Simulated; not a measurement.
Input of a run:

input.yaml

```yaml
crystal:
  lattice:
    - [4.3342275204, 0.0, 0.0]
    - [-2.1671137602, 3.7535511384, 0.0]
    - [0.0, 0.0, 5.262552]
  atoms:
    - { symbol: Ba, position: [0.0, 0.0, 0.000436] }
    - { symbol: Si, position: [0.3333333333, 0.6666666667, 0.542307] }
    - { symbol: Al, position: [0.6666666667, 0.3333333333, 0.465248] }
    - { symbol: H, position: [0.6666666667, 0.3333333333, 0.13491] }
hamiltonian:
  xc: rpbe
  pseudopotentials: { kind: paw }
kpoints:
  mp_grid: { grid: [7, 7, 5] }
scf:
  occupations: { method: fermi_dirac, width: 0.05 }
output:
  forces: true
  stress: true
  eigenvalues: true
  write_density: true
  write_potential: true
  elf: true
  volumetric_format: npy
relax:
  f_tol: 0.01
  max_steps: 40
  cell: { stress_tol: 0.05 }
```

Potentials or basis: built-in PAW.

Launch:

```console
$ dft run input.yaml --threads 2 --pin off --max-ram 5632MiB --backend cpu --events-out ev --progress --plain --runs-dir out
```

Q: Estimate the relaxed cell.

A: a = 4.362 Å, b = 4.362 Å, c = 5.308 Å, α = 90.00°, β = 90.00°, γ = 120.00°.

Q: Predict the band gap on the k mesh.

A: 0.92 eV, indirect (least direct gap 1.21 eV).

The path:
```csv
step,energy change (eV),largest force (eV/Å),volume (Å³)
1,0.0000,0.0603,85.62
2,-0.0040,0.1227,87.35
3,-0.0051,0.0555,87.17
4,-0.0056,0.0219,87.53
5,-0.0057,0.0038,87.46
6,-0.0062,0.0039,87.46
```

Caveat: odd divisions of the mesh miss points on the zone boundary, where band edges often lie, so the gap on the mesh can be too wide; the plane-wave basis is chosen anew once the cell has moved, so the energies of steps on either side of that aren't comparable; spin-orbit coupling is left out, which moves the levels of the heavy elements; the PAW data sets come from PBE, with cores solved anew for the run's functional, which leaves a small shift of forces and pressure. Expect the measured gap to be larger: semilocal functionals such as RPBE lack the derivative discontinuity.

Cost: the RPBE cell relaxation behind this (4 atoms in its input) took 19 s of wall time on 2 threads of Intel Xeon Platinum 8259CL (Skylake/Cascade Lake), with a peak memory of 0.48 GiB. The host was shared, and the program was a development build.
